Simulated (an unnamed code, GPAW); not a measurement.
# SrAlGeH with PBE in single-zeta orbitals from a Python script

These are simulated results from GPAW 26.7.0, not measurements. The cell began as a database structure and was relaxed with r2SCAN in plane waves (unnamed code). It may be hypothetical. All runs are without spin polarisation.

The symmetry is P3m1 (No. 156, trigonal); a = 4.241 Å, c = 4.983 Å in the conventional setting, 19.41 Å³ an atom. Around Sr lie 3 H at 2.51 Å and 6 Ge at 3.29–3.71 Å; around Al lie 1 H at 1.73 Å and 3 Ge at 2.50 Å; around Ge lie 3 Al at 2.50 Å and 6 Sr at 3.29–3.71 Å; around H lie 1 Al at 1.73 Å and 3 Sr at 2.51 Å.

The basis is minimal: single zeta, one radial function for each shell that the log's basis lists. It describes the filled bands fairly and the empty ones poorly.

The script, run.py:

```python
import json
from ase import Atoms
from gpaw import GPAW, PW, FermiDirac

atoms = Atoms(['Sr', 'Al', 'Ge', 'H'],
              cell=[[4.241298, 0.0, -0.0], [-2.120649, 3.673072, 0.0], [-0.0, -0.0, 4.982987]],
              scaled_positions=[[0.333333, 0.666667, 0.000224], [-0.0, -0.0, 0.457973], [0.666667, 0.333333, 0.559875], [0.0, 0.0, 0.111126]],
              pbc=True)
calc = GPAW(mode='lcao', basis='sz(dzp)', h=0.2, xc='PBE', kpts={'size': (6, 6, 4), 'gamma': True},
            occupations=FermiDirac(0.02), maxiter=100, legacy_gpaw=True, txt='gpaw.txt')
atoms.calc = calc
res = {'energy': atoms.get_potential_energy(force_consistent=True)}
res['electrons'] = calc.get_number_of_electrons()
res['k'] = calc.get_ibz_k_points().tolist()
res['levels'] = [calc.get_eigenvalues(kpt=i).tolist() for i in range(len(res['k']))]
points = [[0.0, 0.0, 0.0], [0.5, 0.0, 0.0], [0.333333, 0.333333, 0.0], [0.0, 0.0, 0.5], [0.5, 0.0, 0.5], [0.333333, 0.333333, 0.5], [-0.026042, 0.005208, 0.497396], [0.0, 0.453125, 0.161458]]
bands = calc.fixed_density(kpts=points, symmetry='off', txt='bands.txt')
res['points'] = [bands.get_eigenvalues(kpt=i).tolist() for i in range(len(points))]
json.dump(res, open('results.json', 'w'))
print('free energy (eV):', round(res['energy'], 5))
```

Command: `python run.py`.

The log gpaw.txt, trimmed of paths, versions and times, then the last line on the terminal. An iter line gives the energy in eV and the logarithms of the changes of orbitals (plane waves alone) and density (c: converged):

```
___ ___ ___ _ _ _
 |   |   |_  | | | |

 | | | | | . | | | |

 |__ |  _|___|_____|  26.7.0
 |___|_|

Input parameters:
  basis: sz(dzp)
  h: 0.2
  kpts: {gamma: True,
         size: (6, 6, 4)}
  maxiter: 100
  mode: lcao
  occupations: {fixmagmom: False,
                name: fermi-dirac,
                width: 0.02}
  xc: PBE

System changes: positions, numbers, cell, pbc, initial_charges, initial_magmoms

Initialize ...

species:
  Sr:
    name:    Strontium
    Z:       38.0
    valence: 10
    core:    28
    charge:  0.0  # [|e|]
    compensation charges:
      type: gauss
      rc: 0.40  # [Å]
      lmax: 2
    cutoffs:
      filter: 2.39  # [Å]
      core: 1.85  # [Å]
    projectors
    | kind |    occ | energy [eV] | rcut [Å] |

    |------|--------|-------------|----------|

    |   4s |  2.000 |     -40.883 |    1.291 |

    |   5s |  2.000 |      -3.525 |    1.291 |

    |   4p |  6.000 |     -22.826 |    1.291 |

    |    p |        |       4.386 |    1.291 |

    |    d |        |       0.000 |    1.254 |

    LCAO basis set for Sr:
      Name: sz(dzp)
      Number of radial functions: 5
      Number of spherical harmonics: 13
        l=0, rc=4.2969 Bohr: 4s-sz confined orbital
        l=0, rc=11.4688 Bohr: 5s-sz confined orbital
        l=1, rc=5.0781 Bohr: 4p-sz confined orbital
        l=1, rc=14.8281 Bohr: 5p-sz confined orbital
        l=2, rc=11.1875 Bohr: 4d-sz confined orbital
      Number of RI-basis functions 0

  Al:
    name:    Aluminium
    Z:       13.0
    valence: 3
    core:    10
    charge:  0.0  # [|e|]
    compensation charges:
      type: gauss
      rc: 0.34  # [Å]
      lmax: 2
    cutoffs:
      filter: 1.91  # [Å]
      core: 2.36  # [Å]
    projectors
    | kind |    occ | energy [eV] | rcut [Å] |

    |------|--------|-------------|----------|

    |   3s |  2.000 |      -7.753 |    1.085 |

    |   3p |  1.000 |      -2.712 |    1.085 |

    |    s |        |      19.459 |    1.085 |

    |    p |        |      24.499 |    1.085 |

    |    d |        |       0.000 |    1.085 |

    LCAO basis set for Al:
      Name: sz(dzp)
      Number of radial functions: 2
      Number of spherical harmonics: 4
        l=0, rc=7.8750 Bohr: 3s-sz confined orbital
        l=1, rc=10.4219 Bohr: 3p-sz confined orbital
      Number of RI-basis functions 0

  Ge:
    name:    Germanium
    Z:       32.0
    valence: 4
    core:    28
    charge:  0.0  # [|e|]
    compensation charges:
      type: gauss
      rc: 0.32  # [Å]
      lmax: 2
    cutoffs:
      filter: 1.77  # [Å]
      core: 3.42  # [Å]
    projectors
    | kind |    occ | energy [eV] | rcut [Å] |

    |------|--------|-------------|----------|

    |   4s |  2.000 |     -11.726 |    1.005 |

    |   4p |  2.000 |      -3.896 |    1.005 |

    |    s |        |      15.485 |    1.005 |

    |    p |        |      23.315 |    1.005 |

    |    d |        |       0.000 |    1.005 |

    LCAO basis set for Ge:
      Name: sz(dzp)
      Number of radial functions: 2
      Number of spherical harmonics: 4
        l=0, rc=6.6406 Bohr: 4s-sz confined orbital
        l=1, rc=8.9688 Bohr: 4p-sz confined orbital
      Number of RI-basis functions 0

  H:
    name:    Hydrogen
    Z:       1.0
    valence: 1
    core:    0
    charge:  0.0  # [|e|]
    compensation charges:
      type: gauss
      rc: 0.15  # [Å]
      lmax: 2
    cutoffs:
      filter: 0.85  # [Å]
      core: 0.53  # [Å]
    projectors
    | kind |    occ | energy [eV] | rcut [Å] |

    |------|--------|-------------|----------|

    |   1s |  1.000 |      -6.494 |    0.476 |

    |    s |        |      20.717 |    0.476 |

    |    p |        |       0.000 |    0.476 |

    LCAO basis set for H:
      Name: sz(dzp)
      Number of radial functions: 1
      Number of spherical harmonics: 1
        l=0, rc=6.4219 Bohr: 1s-sz confined orbital
      Number of RI-basis functions 0

Reference energy: -150210.321288  # eV

Spin-paired calculation

Convergence criteria:
 Maximum [total energy] change in last 3 cyles: 0.0005 eV / valence electron
 Maximum integral of absolute [dens]ity change: 0.0001 electrons / valence electron
 Maximum integral of absolute [eigenst]ate change: 4e-08 eV^2 / valence electron
 Maximum number of scf [iter]ations: 100
 (Square brackets indicate name in SCF output, whereas a 'c' in
 the SCF output indicates the quantity has converged.)

Symmetries present (total): 1

  ( 1  0  0)
  ( 0  1  0)
  ( 0  0  1)

144 k-points: 6 x 6 x 4 Monkhorst-Pack grid + [1/12,1/12,1/8]
76 k-points in the irreducible part of the Brillouin zone
       k-points in crystal coordinates                weights
   0:     0.00000000    0.00000000    0.00000000          1/144
   1:     0.00000000    0.00000000    0.25000000          2/144
   2:     0.00000000    0.00000000    0.50000000          1/144
   3:     0.00000000    0.16666667   -0.25000000          2/144
   4:     0.00000000    0.16666667    0.00000000          2/144
   5:     0.00000000    0.16666667    0.25000000          2/144
   6:     0.00000000    0.16666667    0.50000000          2/144
   7:     0.00000000    0.33333333   -0.25000000          2/144
   8:     0.00000000    0.33333333    0.00000000          2/144
   9:     0.00000000    0.33333333    0.25000000          2/144
          ...
  75:     0.50000000    0.50000000    0.50000000          1/144

Wave functions: LCAO
  Diagonalizer: Serial LAPACK
  Atomic Correction: dense with blas
  Data-type: complex

Occupation numbers: Fermi-Dirac:
  width: 0.0200  # eV

Eigensolver
   LCAO using direct dense diagonalizer

Densities:
  Coarse grid: 20*20*24 grid
  Fine grid: 40*40*48 grid
  Total Charge: 0.000000

Density mixing:
  Method: separate
  Backend: msr1
  Linear mixing parameter: 0.05
  old densities: 10
  Width of damping distribution: 1.1
  Damping of long wavelength oscillations: 20

Hamiltonian:
  XC and Coulomb potentials evaluated on a 40*40*48 grid
  Using the PBE Exchange-Correlation functional
  Interpolation: tri-quintic (5. degree polynomial)
  Poisson solver: FastPoissonSolver using
    Stencil: 8*3+1=25 point O(h^6) finite-difference Laplacian
    FFT axes: [np.int64(0), np.int64(1), np.int64(2)]
    FST axes: []

XC parameters: PBE with 2 nearest neighbor stencil

Total number of cores used: 1

Number of atoms: 4
Number of atomic orbitals: 22
Number of bands in calculation: 14
Number of valence electrons: 18
Bands to converge: occupied
Positions:
   0 Sr    -0.000002    2.448716    0.001116    ( 0.0000,  0.0000,  0.0000)
   1 Al     0.000000    0.000000    2.282074    ( 0.0000,  0.0000,  0.0000)
   2 Ge     2.120651    1.224356    2.789850    ( 0.0000,  0.0000,  0.0000)
   3 H      0.000000    0.000000    0.553739    ( 0.0000,  0.0000,  0.0000)

Unit cell:
           periodic     x           y           z      points  spacing
  1. axis:    yes    4.241298    0.000000   -0.000000    20     0.1837
  2. axis:    yes   -2.120649    3.673072    0.000000    20     0.1837
  3. axis:    yes   -0.000000   -0.000000    4.982987    24     0.2076

  Lengths:   4.241298   4.241298   4.982987
  Angles:   90.000000  90.000000 119.999999

Effective grid spacing dv^(1/3) = 0.2007

iter:   1   -14.590597        c
iter:   2   -14.528785        c -1.05
iter:   3   -14.202685        c -1.08
iter:   4   -14.202904        c -1.90
iter:   5   -14.203413c       c -2.15
iter:   6   -14.203395c       c -3.36
iter:   7   -14.203393c       c -3.87
iter:   8   -14.203393c       c -4.32c

Converged after 8 iterations.

Energy contributions relative to reference atoms: (reference = -150210.321288)

Kinetic:        +21.343711
Potential:      -15.900945
External:        +0.000000
XC:             -19.494629
Entropy (-ST):   -0.000000
Local:           -0.151530
SIC:             +0.000000
--------------------------
Free energy:    -14.203393
Extrapolated:   -14.203393

Showing only first 2 kpts
 Kpt  Band  Eigenvalues  Occupancy
  0     7      5.10136    2.00000
  0     8      5.10154    2.00000
  0     9      7.24031    0.00000
  0    10      9.52530    0.00000

  1     7      5.28732    2.00000
  1     8      5.28752    2.00000
  1     9      7.41018    0.00000
  1    10      8.33407    0.00000

Fermi level: 6.17305

Gap: 0.703 eV
Transition (v -> c):
  (s=0, k=2, n=8, [0.00, 0.00, 0.50]) -> (s=0, k=73, n=9, [0.50, 0.50, 0.00])
Direct/indirect transitions are different
Direct gap: 1.351 eV
Transition at: (s=0, k=73, n=8, [0.50, 0.50, 0.00])

free energy (eV): -14.20339
```

The gap in the log is over the mesh alone; results.json adds the listed points. PBE in single-zeta orbitals gives a gap of 0.70 eV. On the same cell, plane-wave PBE (unnamed code, 12×12×6 k points and the special points) gives a gap of 0.69 eV and r2SCAN a gap of 1.01 eV; on shared hosts these took about 20 and 47 core-seconds on the 4-atom cell. Semilocal gaps usually lie below measured ones.

The runs are scalar-relativistic, without spin-orbit coupling.
